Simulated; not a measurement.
**ZnSe: a line through an energy map**

One line of a two-coordinate grid on ZnSe (F-43m, No. 216; 2 atoms in the cell): c/a of the conventional cell is varied, at volume per atom = 18.98 Å³.

Computed with an electronic-structure code (DFT LDA, scalar-relativistic, plane waves, PAW, unless a step's input says otherwise).

17 further runs of the same task are left out: 1 that didn't finish, 16 set aside as unsound or not needed.

## 1. The system as given

The structure is cubic, space group F-43m (No. 216). The conventional cell has a = 5.567 Å, b = 5.567 Å, c = 5.567 Å, α = 90.00°, β = 90.00°, γ = 90.00°. Zn (site symmetry -43m) is surrounded by 4 Se at 2.41 Å. Around Se (site symmetry -43m) lie 4 Zn at 2.41 Å.

Coordinates:

```cif
data_structure
_symmetry_space_group_name_H-M 'F-43m'
_symmetry_Int_Tables_number 216
_cell_length_a 5.5672
_cell_length_b 5.5672
_cell_length_c 5.5672
_cell_angle_alpha 90.000
_cell_angle_beta 90.000
_cell_angle_gamma 90.000
_cell_volume 172.55
loop_
_atom_site_label
_atom_site_type_symbol
_atom_site_symmetry_multiplicity
_atom_site_Wyckoff_symbol
_atom_site_fract_x
_atom_site_fract_y
_atom_site_fract_z
_atom_site_occupancy
Zn1 Zn 4 a 0.00000 0.00000 0.00000 1
Se1 Se 4 c 0.25000 0.25000 0.25000 1
```

This cell was relaxed beforehand with the same method: volume 21.57 Å³/atom, gap on the mesh 1.25 eV.

## 2. What is varied

The energy is mapped over volume and the cell's shape.

- volume per atom: 7 values from 18.98 to 24.16 Å³
- c/a of the conventional cell: 7 values from 0.834 to 1.200

Nothing else is relaxed (symmetry fixes all fractional coordinates). Energies count from the relaxed crystal. Points are written as (first, second).

## 3. The run at (18.98 Å³, 0.834)

Contents of input.yaml:

```yaml
crystal:
  lattice:
    - [0.0, 2.3627158807, 2.8343520642]
    - [2.8343520642, 0.0, 2.8343520642]
    - [2.8343520642, 2.3627158807, 0.0]
  atoms:
    - { symbol: Zn, position: [0.0, 0.0, 0.0] }
    - { symbol: Se, position: [0.75, 0.75, 0.75] }
basis:
  ecutwfc: 520.0
kpoints:
  mp_grid: { grid: [10, 10, 10] }
hamiltonian:
  xc: lda
  pseudopotentials: { kind: paw, paw: { folder: soft_1 } }
scf:
  occupations: { method: gaussian, width: 0.05 }
output:
  forces: true
  stress: true
  eigenvalues: true
```

The run is started by

```console
dft run input.yaml --threads 1 --pin off --max-ram 2048MiB --backend cpu --events-out ev --progress --plain --runs-dir out
```

The session goes on with these runs: the other points of the line.

**Question.** What will these runs give? Wanted: for each run, c/a of the conventional cell; energy; slope; pressure.

The runs gave:

```
c/a of the conventional cell  step  energy (meV/atom)  slope (meV/atom per unit)  pressure (GPa)  band gap on the k-mesh (eV)
                       0.834     3                116                       −301           10.90                         1.40
                       0.886     4                102                       −229           11.65                         1.52
                       0.941     5                 92                       −132           12.11                         1.65
                       1.000     6                 88                          0           12.25                         1.80
                       1.062     –                 93                        170           12.12                         1.70
                       1.129     7                111                        376           11.73                         1.53
                       1.200     8                146                        615           11.15                         1.29
```

Energies count from the relaxed crystal. Rows without a step come from runs not printed here or follow by symmetry. Slopes come from the forces (and the stress, where the cell changes), not from differences of energies.

In words: The lowest point of the line is at 1.000, 88 meV/atom from the zero. Energies and slopes round the minimum, fitted together, put the minimum at 1.0000, with a curvature of about 2500 meV/atom per (unit)². The highest point computed, at 1.200, lies 58 meV/atom above the lowest. This is one cut through a surface in two coordinates; the map's lowest point lies off it.

The gaps are Kohn-Sham values of a semilocal functional, not quasiparticle or optical gaps. Such gaps usually fall short of the measured ones.

Timing: 7 of the runs behind this (inputs of 2 atoms) needed 2.4 s to 4.8 min of wall time each (median 5.6 s), on one thread of Intel Xeon 6975P-C (Granite Rapids). Of these: LDA single point (5 runs), 2.4 to 5.8 s each; LDA cell relaxation, 19 s. The times give a sense of scale, and aren't a controlled comparison. The hosts were shared, and the program was a development build.
